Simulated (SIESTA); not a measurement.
# PdPt in SIESTA: the effect of strain zz

Crystal: PdPt.

```
Pt Pd
1.0
     1.38340    0.79871    4.37795
    -1.38340    0.79871    4.37795
     0.00000   -1.59741    4.37795
Pt Pd
1 1
Direct
  0.50000 0.50000 0.50000
  0.00000 0.00000 0.00000
```

The cell comes from a database or a generator and needn't be the stable form of this composition.

The cell isn't the ideal one: cell strained along z.

Alike in all runs:

| Item | Value |
| --- | --- |
| Program | SIESTA 5.4.2 |
| Task | band structure |
| Functional | PBEsol |
| Potentials or basis | PseudoDojo 0.4 standard (PBEsol files) |
| Basis | DZP (energy shift 0.003 Ry; two zetas on semicore shells) |
| Grid cutoff | 800 Ry |
| Energy shift | 0.003 Ry |
| k mesh | 11 × 11 × 11 |
| Occupations | fermi-dirac, width 0.05 eV |
| Spin | no spin polarisation |

```csv
strain zz,pressure (GPa)
-0.04,6.3
-0.02,0.5
0,?
0.02,-8.3
0.04,-11.4
```

Question: What does the run with strain zz 0 give?

Answer: Pressure -4.1 GPa.

Worked out: A parabola through the other rows of the pressure, of slope -221 GPa per unit of strain zz there, gives -4.3 GPa, against the run's -4.1.

Caveats: short orbitals over semicore shells can move pressures by several GPa; the basis of atomic orbitals isn't converged, which shifts pressures, moduli and gaps.

Runs at the PBE level aren't shown here.

Timing: 5 timed runs behind this (PBEsol band structure; inputs of 2 atoms) took 2.9 to 4 min of wall time each (median 3.3 min), on one thread of Intel Xeon 6975P-C (Granite Rapids). Launch command of the longest: `siesta PdPt.fdf > PdPt.out 2>&1`. The hosts were shared with other jobs.
